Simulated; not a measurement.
**BaGaBO₃F₂, one structure, two calculations**

Cell: a Materials Project structure (computed, not necessarily an observed phase).

Space group P6_3/m (No. 176); a = 4.9478, c = 9.8662 Å, γ = 120.00°.

| site | Wyckoff | site symmetry | x | y | z |
| --- | --- | --- | --- | --- | --- |
| Ba | 2b | -3.. | 0.0000 | 0.0000 | 0.0000 |
| Ga | 2c | -6.. | 0.3333 | 0.6667 | 0.2500 |
| B | 2d | -6.. | 0.6667 | 0.3333 | 0.2500 |
| O | 6h | m.. | 0.9345 | 0.6233 | 0.2500 |
| F | 4f | 3.. | 0.3333 | 0.6667 | 0.4523 |

One atom of each set is listed.

First run. Method: Kohn–Sham DFT, PBE, plane waves and PAW, scalar-relativistic, 420 eV cutoff, Γ-centred 5×5×2 k-points, Fermi–Dirac smearing 0.02 eV.

```
site  V_zz (10²¹ V/m²)     η
  Ba              0.18  0.00
  Ga              5.99  0.00
   B              2.41  0.00
   O              7.37  0.06
   F              6.22  0.00
```

Second run. The same atoms and settings, except that the functional is r2SCAN and the cutoff is 500 eV.

(1) Given the first result, estimate the second.

## Answers

(1) 

```csv
site,V_zz,η,change of V_zz
Ba,0.012,0.00,-0.17
Ga,6.41,0.00,+0.42
B,2.55,0.00,+0.14
O,7.42,0.05,+0.05
F,6.18,0.00,-0.04
```

The largest change of V_zz is on Ga, from 5.99 to 6.41. In per cent, |V_zz| changes by +7 on Ga, +6 on B, +1 on O, -1 on F (all sites that start above 0.5).

For the first run: Without spin–orbit coupling (the program notes it for Ba) the gradients can shift by some per cent, and by up to a factor of two, as the program warns.
For the second run: At this cell the principal stresses reach 5 GPa in size with r2SCAN, which can matter for small gradients. The largest force is 0.3 eV/Å, so the atoms aren't at the calculated equilibrium and relaxing them would move these values.

Run times: of two timed runs behind this (inputs of 16 atoms), the shorter needed 19 s of wall time and the longer 36 s, on one thread of Arm Neoverse V1. Launch command: `dft run input.yaml --threads 1 --pin off --max-ram 2560MiB --backend cpu --events-out ev --progress --plain --runs-dir out`. The hosts were shared, so the times are rough. The program was a development build.
